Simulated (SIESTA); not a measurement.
A run of SIESTA 5.4.2 is set up as follows.

SiO2.fdf

```
SystemName                      SiO2
SystemLabel                     SiO2
NumberOfSpecies                 2
NumberOfAtoms                   9
%block ChemicalSpeciesLabel
  1  14 Si
  2   8 O
%endblock ChemicalSpeciesLabel

UseStructFile                   true

%block kgrid.MonkhorstPack
    6   0   0  0.0
    0   6   0  0.0
    0   0   5  0.0
%endblock kgrid.MonkhorstPack
XC.Functional                   GGA
XC.Authors                      PBE
PAO.BasisSize                   DZDP
PAO.EnergyShift                 0.003 Ry
Mesh.Cutoff                     800 Ry
OccupationFunction              FD
ElectronicTemperature           0.05 eV
MaxSCFIterations                120
SCF.MustConverge                false
SCF.Mixer.Method                Pulay
SCF.Mixer.Weight                0.25
SCF.Mixer.History               8
SCF.DM.Tolerance                5.0e-05
SCF.H.Tolerance                 1.0e-03 eV
WriteForces                     true
Charge.Mulliken                 end
%block PAO.PolarizationScheme
  Si non-perturbative
  O non-perturbative
%endblock PAO.PolarizationScheme
```

File SiO2.STRUCT_IN:

```
   4.9165578074     0.0000000000     0.0000000000
  -2.4582789037     4.2578639604     0.0000000000
   0.0000000000     0.0000000000     5.4316252501
9
1  14    0.4687982300     0.0000000000     0.6666666667
1  14    0.5312017700     0.5312017700     0.0000000000
1  14    0.0000000000     0.4687982300     0.3333333333
2   8    0.7314397900     0.1445383600     0.4521804000
2   8    0.8554616400     0.5869014300     0.1188470667
2   8    0.4130985700     0.2685602100     0.7855137333
2   8    0.2685602100     0.4130985700     0.2144862667
2   8    0.5869014300     0.8554616400     0.8811529333
2   8    0.1445383600     0.7314397900     0.5478196000
```

Potentials or basis: PseudoDojo 0.4 standard (PBE files), DZDP (energy shift 0.003 Ry).

Launch:

```bash
$ siesta SiO2.fdf > SiO2.out 2>&1
```

Predict the band gap on the k mesh.

6.02 eV, indirect (least direct gap 6.33 eV).

Estimate the largest force.

0.506 eV/Å.

Estimate the pressure.

7.1 GPa.

Stress tensor (GPa, compression positive):
```
7.20 0.00 0.00
0.00 7.20 0.00
0.00 0.00 6.77
```

Caveat: an odd mesh through Γ misses points on the zone boundary, where band edges often lie; the basis of atomic orbitals isn't converged, which shifts pressures, moduli and gaps.

Cost: the PBE single point behind this (9 atoms in its input) took 3.9 min of wall time on one thread of Intel Xeon Platinum 8375C (Ice Lake). The host was shared, so the time is rough.
